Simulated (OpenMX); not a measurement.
# NaCl (Fm-3m) in OpenMX: equation of state

How stiff is NaCl in PBE, and what volume does it want? The cell is scaled to several volumes.

Program: OpenMX 3.8.5. These are calculated values, not measurements. Logs are shortened: lines on timing, memory, paths and dates and some standing lists are left out, and cuts for length are marked.

### Step 1. The crystal as given

The structure is cubic, space group Fm-3m (No. 225). The conventional cell has a = 5.588 Å, b = 5.588 Å, c = 5.588 Å, α = 90.00°, β = 90.00°, γ = 90.00°. Around Cl (site symmetry m-3m) lie 6 Na at 2.79 Å. Na (site symmetry m-3m) has 6 Cl at 2.79 Å as nearest neighbours.

The cell is a database's computed one.

### Step 2. Single point, PBE, 21.81 Å³/atom

The input, NaCl.dat:

```
System.CurrrentDirectory             ./
System.Name                          NaCl
DATA.PATH                            ./DFT_DATA13
level.of.stdout                      1
level.of.fileout                     0
Species.Number                       2
<Definition.of.Atomic.Species
  Cl  Cl7.0-s2p2d1f1         Cl_PBE13
  Na  Na9.0-s3p2d1           Na_PBE13
Definition.of.Atomic.Species>

Atoms.Number                         2
Atoms.SpeciesAndCoordinates.Unit     FRAC
<Atoms.SpeciesAndCoordinates
    1  Cl    0.5000000000    0.5000000000    0.5000000000   3.500  3.500
    2  Na    0.0000000000    0.0000000000    0.0000000000   4.500  4.500
Atoms.SpeciesAndCoordinates>

Atoms.UnitVectors.Unit               Ang
<Atoms.UnitVectors
     0.0000000000    2.7940632177    2.7940632177
     2.7940632177    0.0000000000    2.7940632177
     2.7940632177    2.7940632177    0.0000000000
Atoms.UnitVectors>

scf.XcType                           GGA-PBE
scf.SpinPolarization                 off
scf.ElectronicTemperature            580.226
scf.energycutoff                     500.0
scf.maxIter                          100
scf.EigenvalueSolver                 band
scf.Kgrid                            9 9 9
scf.Mixing.Type                      rmm-diisk
scf.Init.Mixing.Weight               0.05
scf.Min.Mixing.Weight                0.001
scf.Max.Mixing.Weight                0.3
scf.Mixing.History                   25
scf.Mixing.StartPulay                8
scf.criterion                        1.0e-8
MD.Type                              nomd
```

Potentials or basis: OpenMX 2013 PBE set, Cl7.0-s2p2d1f1, Na9.0-s3p2d1, fixed grid of 42 × 42 × 42 points.

Started as:

```bash
> openmx NaCl.dat -nt 1 > NaCl.std
```

NaCl.out:

```text
Required cutoff energy (Ryd) for 3D-grids = 500.0000
      Used cutoff energy (Ryd) for 3D-grids = 468.3704, 468.3704, 468.3704
  Num. of grids of a-, b-, and c-axes = 42, 42, 42

  Num.Grid1.    42
  Num.Grid2.    42
  Num.Grid3.    42

  Cell_Volume =    294.398225086993 (Bohr^3)
  GridVol     =      0.003973628996 (Bohr^3)
  Cell vectors (bohr) of the grid cell (gtv)
    gtv_a =  0.000000000000,  0.125714616100,  0.125714616100
    gtv_b =  0.125714616100,  0.000000000000,  0.125714616100
    gtv_c =  0.125714616100,  0.125714616100,  0.000000000000
    |gtv_a| =  0.177787315078
    |gtv_b| =  0.177787315078
    |gtv_c| =  0.177787315078

***********************************************************

***********************************************************
                  SCF history at MD= 1
***********************************************************

   SCF=   1  NormRD=  1.000000000000  Uele= -14.195334577055
   SCF=   2  NormRD=  0.526516897021  Uele= -14.187799380906
   SCF=   3  NormRD=  0.466249109165  Uele= -14.178789251805
   SCF=   4  NormRD=  0.253340591849  Uele= -14.146407996780
   SCF=   5  NormRD=  0.163629884110  Uele= -14.136792476254
   SCF=   6  NormRD=  0.116756930358  Uele= -14.135572092334
   SCF=   7  NormRD=  0.085691574310  Uele= -14.137003059512
   SCF=   8  NormRD=  0.062965318817  Uele= -14.138934285361
   SCF=   9  NormRD=  0.003943737261  Uele= -14.146388792996
   SCF=  10  NormRD=  0.000304818821  Uele= -14.145397544104
   SCF=  11  NormRD=  0.000050007654  Uele= -14.145382991634
   SCF=  12  NormRD=  0.000001250307  Uele= -14.145383493955
   SCF=  13  NormRD=  0.000000140717  Uele= -14.145383755487
   SCF=  14  NormRD=  0.000000011332  Uele= -14.145383701196
   SCF=  15  NormRD=  0.000000000134  Uele= -14.145383696469

***********************************************************
        Total energy (Hartree) at MD = 1
***********************************************************

  Uele.        -14.145383696469

  Ukin.         37.061648971203
  UH0.        -777.635245279359
  UH1.           0.008577229613
  Una.         -18.752962059090
  Unl.         -19.232336618123
  Uxc0.         -5.532459479919
  Uxc1.         -5.532459479919
  Ucore.       726.850826699102
  Uhub.          0.000000000000
  Ucs.           0.000000000000
[... 94 lines left out ...]
   13    0.28011106185085   0.28011106185085
   14    0.28011106514519   0.28011106514519
   [... 20 higher levels ...]

***********************************************************
                   Mulliken populations
***********************************************************

  Total spin moment (muB)   0.000000000

                    Up spin      Down spin     Sum           Diff
      1   Cl      3.745215363  3.745215363   7.490430725   0.000000000
      2   Na      4.254784637  4.254784637   8.509569275   0.000000000

 Sum of MulP: up   =     8.00000 down          =     8.00000
              total=    16.00000 ideal(neutral)=    16.00000

  Decomposed Mulliken populations

    1   Cl          Up spin      Down spin     Sum           Diff
            multiple
  s           0    0.962509849  0.962509849   1.925019697   0.000000000
   sum over m      0.962509849  0.962509849   1.925019697   0.000000000
  s           1   -0.000791113 -0.000791113  -0.001582225   0.000000000
   sum over m     -0.000791113 -0.000791113  -0.001582225   0.000000000
   sum over m+mul  0.961718736  0.961718736   1.923437472   0.000000000
  px          0    0.923360075  0.923360075   1.846720149   0.000000000
  py          0    0.923360160  0.923360160   1.846720320   0.000000000
  pz          0    0.923360162  0.923360162   1.846720324   0.000000000
   sum over m      2.770080397  2.770080397   5.540160793   0.000000000
  px          1    0.002393314  0.002393314   0.004786628   0.000000000
  py          1    0.002393333  0.002393333   0.004786666   0.000000000
  pz          1    0.002393333  0.002393333   0.004786666   0.000000000
   sum over m      0.007179980  0.007179980   0.014359959   0.000000000
   sum over m+mul  2.777260376  2.777260376   5.554520753   0.000000000
  d3z^2-r^2   0    0.001020709  0.001020709   0.002041419   0.000000000
  dx^2-y^2    0    0.001020712  0.001020712   0.002041423   0.000000000
  dxy         0    0.001262537  0.001262537   0.002525074   0.000000000
  dxz         0    0.001262537  0.001262537   0.002525074   0.000000000
  dyz         0    0.001262538  0.001262538   0.002525076   0.000000000
   sum over m      0.005829033  0.005829033   0.011658065   0.000000000
   sum over m+mul  0.005829033  0.005829033   0.011658065   0.000000000
  f5z^2-3r^2  0    0.000088502  0.000088502   0.000177004   0.000000000
  f5xz^2-xr^2 0    0.000062388  0.000062388   0.000124776   0.000000000
  f5yz^2-yr^2 0    0.000062388  0.000062388   0.000124776   0.000000000
  fzx^2-zy^2  0    0.000046720  0.000046720   0.000093440   0.000000000
  fxyz        0    0.000001553  0.000001553   0.000003106   0.000000000
  fx^3-3*xy^2 0    0.000072833  0.000072833   0.000145667   0.000000000
  f3yx^2-y^3  0    0.000072833  0.000072833   0.000145667   0.000000000
   sum over m      0.000407217  0.000407217   0.000814435   0.000000000
   sum over m+mul  0.000407217  0.000407217   0.000814435   0.000000000

    2   Na          Up spin      Down spin     Sum           Diff
            multiple
  s           0    1.000601875  1.000601875   2.001203751   0.000000000
   sum over m      1.000601875  1.000601875   2.001203751   0.000000000
  s           1    0.082138300  0.082138300   0.164276599   0.000000000
   sum over m      0.082138300  0.082138300   0.164276599   0.000000000
  s           2    0.000743293  0.000743293   0.001486586   0.000000000
   sum over m      0.000743293  0.000743293   0.001486586   0.000000000
   sum over m+mul  1.083483468  1.083483468   2.166966937   0.000000000
  px          0    0.999757018  0.999757018   1.999514037   0.000000000
  py          0    0.999757019  0.999757019   1.999514037   0.000000000
  pz          0    0.999757021  0.999757021   1.999514042   0.000000000
   sum over m      2.999271058  2.999271058   5.998542116   0.000000000
  px          1    0.025880203  0.025880203   0.051760406   0.000000000
  py          1    0.025880156  0.025880156   0.051760312   0.000000000
  pz          1    0.025880105  0.025880105   0.051760209   0.000000000
   sum over m      0.077640464  0.077640464   0.155280928   0.000000000
   sum over m+mul  3.076911522  3.076911522   6.153823044   0.000000000
  d3z^2-r^2   0    0.021107378  0.021107378   0.042214757   0.000000000
  dx^2-y^2    0    0.021107433  0.021107433   0.042214865   0.000000000
  dxy         0    0.017391615  0.017391615   0.034783231   0.000000000
  dxz         0    0.017391624  0.017391624   0.034783249   0.000000000
  dyz         0    0.017391596  0.017391596   0.034783193   0.000000000
   sum over m      0.094389647  0.094389647   0.188779295   0.000000000
   sum over m+mul  0.094389647  0.094389647   0.188779295   0.000000000

***********************************************************
       xyz-coordinates (Ang) and forces (Hartree/Bohr)
***********************************************************

<coordinates.forces
  2
    1    Cl     2.79406   2.79406   2.79406  -0.000000000100  0.000000000000  0.000000000000
    2    Na     0.00000   0.00000   0.00000   0.000000000099  0.000000000000 -0.000000000000
coordinates.forces>

***********************************************************
       Fractional coordinates of the final structure
***********************************************************

     1     Cl     0.50000000000000   0.50000000000000   0.50000000000000
     2     Na     0.00000000000000   0.00000000000000   0.00000000000000
```

NaCl.std:

```text
*******************************************************
 Welcome to OpenMX   Ver. 3.8.5
 Copyright (C), 2002-2014, T. Ozaki
 OpenMX comes with ABSOLUTELY NO WARRANTY.
 This is free software, and you are welcome to
 redistribute it under the constitution of the GNU-GPL.
*******************************************************
[... 203 lines left out ...]
  Uzs   =       0.000000000000
  Uzo   =       0.000000000000
  Uef   =       0.000000000000
  UvdW  =       0.000000000000
  Utot  =     -62.764410016492

*******************************************************
             MD or geometry opt. at MD = 1
*******************************************************

outputting data on grids to files...

The calculation was normally finished.
```

Wall time 2 min (1 thread of Arm Neoverse V1, shared host); peak memory 1.3 GiB.

Results:

| Item | Value |
| --- | --- |
| Free energy | -1707.9066 eV |
| Band gap on the k mesh | 5.47 eV, direct |
| Mulliken charges | Cl -0.49; Na +0.49 e |

Caveat: Mulliken charges move with the basis; an odd mesh through Γ misses points on the zone boundary, where band edges often lie; the basis of atomic orbitals isn't converged, which shifts pressures, moduli and gaps.

### Step 3. Single point, PBE, 21.38 Å³/atom (volume scaled by 0.98)

NaCl.dat: that of step 2 with these lines changed.

```diff
@@ -20,5 +20,5 @@
 <Atoms.UnitVectors
-     0.0000000000    2.7940632177    2.7940632177
-     2.7940632177    0.0000000000    2.7940632177
-     2.7940632177    2.7940632177    0.0000000000
+     0.0000000000    2.7753105505    2.7753105505
+     2.7753105505    0.0000000000    2.7753105505
+     2.7753105505    2.7753105505    0.0000000000
 Atoms.UnitVectors>
@@ -28,3 +28,2 @@
 scf.ElectronicTemperature            580.226
-scf.energycutoff                     500.0
 scf.maxIter                          100
@@ -40 +39,3 @@
 MD.Type                              nomd
+scf.Ngrid                            42 42 42
+scf.energycutoff                     500.0
```

Potentials or basis: OpenMX 2013 PBE set, Cl7.0-s2p2d1f1, Na9.0-s3p2d1, fixed grid of 42 × 42 × 42 points.

Started as:

```bash
> openmx NaCl.dat -nt 1 > NaCl.std
```

It took 2 min on 1 thread of Arm Neoverse V1, shared host; peak memory 1.3 GiB.

It converged, with:

| Property | Result |
| --- | --- |
| Free energy | -1707.8953 eV |
| Band gap on the k mesh | 5.56 eV, direct |
| Mulliken charges | Cl -0.49; Na +0.49 e |

Caveat: Mulliken charges move with the basis; an odd mesh through Γ misses points on the zone boundary, where band edges often lie; the basis of atomic orbitals isn't converged, which shifts pressures, moduli and gaps.

### Step 4. Single point, PBE, 22.25 Å³/atom (volume scaled by 1.02)

NaCl.dat: that of step 3 with these lines changed.

```diff
@@ -20,5 +20,5 @@
 <Atoms.UnitVectors
-     0.0000000000    2.7753105505    2.7753105505
-     2.7753105505    0.0000000000    2.7753105505
-     2.7753105505    2.7753105505    0.0000000000
+     0.0000000000    2.8125674869    2.8125674869
+     2.8125674869    0.0000000000    2.8125674869
+     2.8125674869    2.8125674869    0.0000000000
 Atoms.UnitVectors>
```

Started as:

```bash
> openmx NaCl.dat -nt 1 > NaCl.std
```

It took 1.9 min on 1 thread of Arm Neoverse V1, shared host; peak memory 1.1 GiB.

Results (log left out):

```yaml
Free_energy: -1707.9146 eV
Band_gap_on_the_k_mesh: 5.39 eV, direct
Mulliken_charges: Cl -0.49; Na +0.49 e
```

Caveat: Mulliken charges move with the basis; an odd mesh through Γ misses points on the zone boundary, where band edges often lie; the basis of atomic orbitals isn't converged, which shifts pressures, moduli and gaps.

### Step 5. Single point, PBE, 20.94 Å³/atom (volume scaled by 0.96)

NaCl.dat: that of step 4 with these lines changed.

```diff
@@ -20,5 +20,5 @@
 <Atoms.UnitVectors
-     0.0000000000    2.8125674869    2.8125674869
-     2.8125674869    0.0000000000    2.8125674869
-     2.8125674869    2.8125674869    0.0000000000
+     0.0000000000    2.7563009776    2.7563009776
+     2.7563009776    0.0000000000    2.7563009776
+     2.7563009776    2.7563009776    0.0000000000
 Atoms.UnitVectors>
```

Started as:

```bash
> openmx NaCl.dat -nt 1 > NaCl.std
```

Wall time 2.1 min (1 thread of Arm Neoverse V1, shared host); peak memory 1.3 GiB.

Results (log left out):

| Item | Value |
| --- | --- |
| Free energy | -1707.8800 eV |
| Band gap on the k mesh | 5.64 eV, direct |
| Mulliken charges | Cl -0.50; Na +0.50 e |

Caveat: Mulliken charges move with the basis; an odd mesh through Γ misses points on the zone boundary, where band edges often lie; the basis of atomic orbitals isn't converged, which shifts pressures, moduli and gaps.

### Step 6. Single point, PBE, 22.69 Å³/atom (volume scaled by 1.04)

NaCl.dat: that of step 5 with these lines changed.

```diff
@@ -20,5 +20,5 @@
 <Atoms.UnitVectors
-     0.0000000000    2.7563009776    2.7563009776
-     2.7563009776    0.0000000000    2.7563009776
-     2.7563009776    2.7563009776    0.0000000000
+     0.0000000000    2.8308314239    2.8308314239
+     2.8308314239    0.0000000000    2.8308314239
+     2.8308314239    2.8308314239    0.0000000000
 Atoms.UnitVectors>
```

Potentials or basis: OpenMX 2013 PBE set, Cl7.0-s2p2d1f1, Na9.0-s3p2d1, fixed grid of 42 × 42 × 42 points.

Started as:

```bash
> openmx NaCl.dat -nt 1 > NaCl.std
```

Wall time 1.7 min (1 thread of Arm Neoverse V1, shared host); peak memory 1.1 GiB.

It converged, with:

```yaml
Free_energy: -1707.9197 eV
Band_gap_on_the_k_mesh: 5.32 eV, direct
Mulliken_charges: Cl -0.48; Na +0.48 e
```

Caveat: Mulliken charges move with the basis; an odd mesh through Γ misses points on the zone boundary, where band edges often lie; the basis of atomic orbitals isn't converged, which shifts pressures, moduli and gaps.

### Step 7. Single point, PBE, 20.50 Å³/atom (volume scaled by 0.94)

NaCl.dat: that of step 6 with these lines changed.

```diff
@@ -20,5 +20,5 @@
 <Atoms.UnitVectors
-     0.0000000000    2.8308314239    2.8308314239
-     2.8308314239    0.0000000000    2.8308314239
-     2.8308314239    2.8308314239    0.0000000000
+     0.0000000000    2.7370255149    2.7370255149
+     2.7370255149    0.0000000000    2.7370255149
+     2.7370255149    2.7370255149    0.0000000000
 Atoms.UnitVectors>
```

Started as:

```bash
> openmx NaCl.dat -nt 1 > NaCl.std
```

Run time: 2.1 min. Hardware: 1 thread of Arm Neoverse V1, shared host; peak memory 1.4 GiB.

Results (log left out):

- Free energy: -1707.8606 eV
- Band gap on the k mesh: 5.73 eV, direct
- Mulliken charges: Cl -0.50; Na +0.50 e

Caveat: Mulliken charges move with the basis; an odd mesh through Γ misses points on the zone boundary, where band edges often lie; the basis of atomic orbitals isn't converged, which shifts pressures, moduli and gaps.

### Step 8. Single point, PBE, 23.12 Å³/atom (volume scaled by 1.06)

NaCl.dat: that of step 7 with these lines changed.

```diff
@@ -20,5 +20,5 @@
 <Atoms.UnitVectors
-     0.0000000000    2.7370255149    2.7370255149
-     2.7370255149    0.0000000000    2.7370255149
-     2.7370255149    2.7370255149    0.0000000000
+     0.0000000000    2.8488626834    2.8488626834
+     2.8488626834    0.0000000000    2.8488626834
+     2.8488626834    2.8488626834    0.0000000000
 Atoms.UnitVectors>
```

Started as:

```bash
> openmx NaCl.dat -nt 1 > NaCl.std
```

Run time: 98 s. Hardware: 1 thread of Arm Neoverse V1, shared host; peak memory 1.1 GiB.

The run converged. Its results:

```
Free energy            : -1707.9219 eV
Band gap on the k mesh : 5.24 eV, direct
Mulliken charges       : Cl -0.48; Na +0.48 e
```

Caveat: Mulliken charges move with the basis; an odd mesh through Γ misses points on the zone boundary, where band edges often lie; the basis of atomic orbitals isn't converged, which shifts pressures, moduli and gaps.

### Step 9. Equation of state, PBE

Potentials or basis: OpenMX 2013 PBE set, Cl7.0-s2p2d1f1, Na9.0-s3p2d1, fixed grid of 42 × 42 × 42 points.

This step only gathers the single runs of the series.

It converged, with:

- Equilibrium volume: 23.32 Å³/atom (rough: see the caveat)
- Bulk modulus: 22 GPa (rough)

Energy against volume, from the lowest point:
| volume (Å³/atom) | energy (meV/atom) |
| --- | --- |
| 20.504 | 30.68 |
| 20.940 | 20.96 |
| 21.376 | 13.32 |
| 21.813 | 7.67 |
| 22.249 | 3.65 |
| 22.685 | 1.12 |
| 23.121 | 0.00 |

Caveat: the minimum lies near or beyond the end of the volumes run; volumes in these bases differ from converged ones by about 1 %, for some elements by several; the basis of atomic orbitals isn't converged, which shifts pressures, moduli and gaps.
